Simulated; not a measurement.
**Trial inputs on ZrSeS**

All trials start from this input:

```yaml
crystal:
  lattice:
    - [3.7500238339, 0.0, 0.0]
    - [-1.8750119169, 3.2476159049, 0.0]
    - [0.0, 0.0, 6.2348208942]
  atoms:
    - { symbol: Zr, position: [0.66666667, 0.33333333, 0.01250955] }
    - { symbol: Se, position: [0.33333333, 0.66666667, 0.75337843] }
    - { symbol: S, position: [0.0, 0.0, 0.23411203] }
basis:
  ecutwfc: 420
kpoints:
  mp_grid: { grid: [6, 6, 4] }
hamiltonian:
  xc: pbe
scf:
  occupations: { method: gaussian, width: 0.1 }
output:
  forces: true
  stress: true
  eigenvalues: true
```

Command:

```bash
dft run input.yaml --threads 1 --pin off --max-ram 1331MiB --backend cpu --events-out ev --progress --plain --runs-dir out
```

The run converges in 7 SCF iterations on 24 irreducible k-points: pressure 0.57 GPa, largest force 0.116 eV/Å, gap on the sampled k-points 0.68 eV.

Settings here are deliberately varied, not converged. Each trial's input is given as a difference from the reference's; energies are extrapolated to zero smearing where there is one, and pressure is positive in compression. Charged cells sit in a uniform background, and their pressures hang on that convention.

Problem. Trial 1:

```diff
 crystal:
   atoms:
-    - { symbol: Zr, position: [0.66666667, 0.33333333, 0.01250955] }
-    - { symbol: Se, position: [0.33333333, 0.66666667, 0.75337843] }
-    - { symbol: S, position: [0.0, 0.0, 0.23411203] }
+    - { symbol: Zr, position: [1.4016666667, 0.9453333333, 0.37950955] }
+    - { symbol: Se, position: [1.0683333333, 1.2786666667, 1.12037843] }
+    - { symbol: S, position: [0.735, 0.612, 0.60111203] }
 basis:
-  ecutwfc: 420
+  ecutwfc: "0.4 keV"
 kpoints:
-  mp_grid: { grid: [6, 6, 4] }
+  mp_grid: { grid: [3, 3, 1] }
 scf:
+  mixing: { beta: -0.3 }
+  initial_density: { chi_scale: 0, normalization: atom }
+  max_iter: 74
```

What happens?

Solution. The program refuses the input:

```text
Error: YAML parse error: error: line 11 column 12: unknown unit factor `keV`
```

Next try, with these keys changed back:

```diff
 basis:
-  ecutwfc: "0.4 keV"
+  ecutwfc: 420
```

The program refuses the input:

```text
Error: invalid value for `scf.mixing.beta`: must be finite and in (0, 1]; got -0.3
```

Next try, with these keys changed back:

```diff
 scf:
-  mixing: { beta: -0.3 }
-  initial_density: { chi_scale: 0, normalization: atom }
```

The run converges in 8 SCF iterations on 3 irreducible k-points: energy 30.4 meV per atom above the reference, pressure 0.57 GPa, largest force 0.096 eV/Å, gap on the sampled k-points 0.91 eV.

Problem. Trial 2:

```diff
 kpoints:
-  mp_grid: { grid: [6, 6, 4] }
+  mp_grid: { grid: [3, 3, 1] }
 scf:
+  convergence: { dr2_threshold: "1e-6 eV" }
```

How does this run end?

Solution. The run converges in 6 SCF iterations on 3 irreducible k-points: energy 30.4 meV per atom above the reference, pressure 0.57 GPa, largest force 0.096 eV/Å, gap on the sampled k-points 0.91 eV. It warns that the SCF threshold is loose for the forces; that the SCF threshold is loose for the stress.

Problem. Trial 3:

```diff
 kpoints:
-  mp_grid: { grid: [6, 6, 4] }
+  mp_grid: { grid: [3, 3, 1], shift: [0.25, 0.25, 0.25] }
 scf:
+  lower_state_search: true
+  max_iter: 95
```

What does the program give?

Solution. The program refuses the input:

```text
Error: YAML parse error: error: line 18 column 3: unknown variant `true`, expected one of off, light, standard, full
```

Next try, with these keys changed back:

```diff
 scf:
-  lower_state_search: true
```

The run converges in 6 SCF iterations on 9 irreducible k-points: energy 28.9 meV per atom below the reference, pressure 0.19 GPa, largest force 0.197 eV/Å, gap on the sampled k-points 1.54 eV. It warns that the mesh lowers the symmetry.

Problem. Trial 4:

```diff
 crystal:
+  symmetry: { detect: false }
 basis:
+  ecutrho_ratio: 6
 kpoints:
-  mp_grid: { grid: [6, 6, 4] }
+  mp_grid: { kspacing: 0.85 }
 hamiltonian:
-  xc: pbe
+  xc: rpbe
+  dispersion: d3bj
```

How does this run end?

Solution. The run converges in 8 SCF iterations on 10 irreducible k-points: pressure -9.34 GPa, largest force 0.688 eV/Å, gap on the sampled k-points 0.86 eV. Forces of RPBE on these PAW sets can be off by 10 %.

Problem. Trial 5 (origin moved):

```diff
 crystal:
   atoms:
-    - { symbol: Zr, position: [0.66666667, 0.33333333, 0.01250955] }
-    - { symbol: Se, position: [0.33333333, 0.66666667, 0.75337843] }
-    - { symbol: S, position: [0.0, 0.0, 0.23411203] }
+    - { symbol: Zr, position: [1.1346666667, 0.5233333333, 0.86550955] }
+    - { symbol: Se, position: [0.8013333333, 0.8566666667, 1.60637843] }
+    - { symbol: S, position: [0.468, 0.19, 1.08711203] }
+total_charge: -0.1
```

What does the program give?

Solution. The run converges in 7 SCF iterations on 24 irreducible k-points: pressure 0.17 GPa (with the neutralising background of the charged cell), largest force 0.154 eV/Å, no gap.

Problem. Trial 6:

```diff
 kpoints:
-  mp_grid: { grid: [6, 6, 4] }
+  mp_grid: { grid: [3, 3, 1] }
 hamiltonian:
-  xc: pbe
+  xc: lda
 scf:
-  occupations: { method: gaussian, width: 0.1 }
+  occupations: { method: cold, width: 0.053 }
```

How does this run end?

Solution. The run converges in 8 SCF iterations on 3 irreducible k-points: pressure -4.34 GPa, largest force 0.480 eV/Å, gap on the sampled k-points 0.80 eV.